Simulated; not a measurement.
Method: DFT PBE, scalar-relativistic, plane waves, PAW. All cells share a 420 eV cutoff and Γ-centred k meshes spaced at most about 0.3 Å⁻¹ (about 0.25 or finer for metals, 2π included). No spin polarisation.

These are static total energies at zero pressure.

Two forms of HfSi were relaxed alike.

A.

```cif
data_structure
_symmetry_space_group_name_H-M 'P4/mmm'
_symmetry_Int_Tables_number 123
_cell_length_a 3.5153
_cell_length_b 3.5153
_cell_length_c 2.8568
_cell_angle_alpha 90.000
_cell_angle_beta 90.000
_cell_angle_gamma 90.000
_cell_volume 35.30
loop_
_atom_site_label
_atom_site_type_symbol
_atom_site_symmetry_multiplicity
_atom_site_Wyckoff_symbol
_atom_site_fract_x
_atom_site_fract_y
_atom_site_fract_z
_atom_site_occupancy
Hf1 Hf 1 c 0.50000 0.50000 0.00000 1
Si1 Si 1 b 0.00000 0.00000 0.50000 1
```

B.

```cif
data_structure
_symmetry_space_group_name_H-M 'Fm-3m'
_symmetry_Int_Tables_number 225
_cell_length_a 5.3550
_cell_length_b 5.3550
_cell_length_c 5.3550
_cell_angle_alpha 90.000
_cell_angle_beta 90.000
_cell_angle_gamma 90.000
_cell_volume 153.56
loop_
_atom_site_label
_atom_site_type_symbol
_atom_site_symmetry_multiplicity
_atom_site_Wyckoff_symbol
_atom_site_fract_x
_atom_site_fract_y
_atom_site_fract_z
_atom_site_occupancy
Hf1 Hf 4 b 0.50000 0.00000 0.00000 1
Si1 Si 4 a 0.00000 0.00000 0.00000 1
```

Task: Which would you expect to be lower, and how large is the difference?

Result: B is lower, by 177 meV/atom. A has the tetragonally distorted caesium chloride type, space group P4/mmm (No. 123), 17.7 Å³/atom and no gap on its mesh; B has the rock salt type, space group Fm-3m (No. 225), 19.2 Å³/atom and no gap. Counting Si atoms around Hf (those within 1.25 times the shortest such distance or 1.15 times the sum of covalent radii), A has Hf 8 and B has Hf 6. The lower one is the more open, so pressure narrows the difference. Both come from invented guesses. The lowest form computed isn't among them: it has the FeB type, space group Pnma (No. 62), 17.2 Å³/atom, is reached from a cell as deposited in COD and lies 251 meV/atom below the best shown.

These runs have no spin–orbit coupling, which can matter for Hf. Cells relaxed within their symmetry can be saddle points. Some types were kept out of the candidates beforehand, so the set may lack a known form.
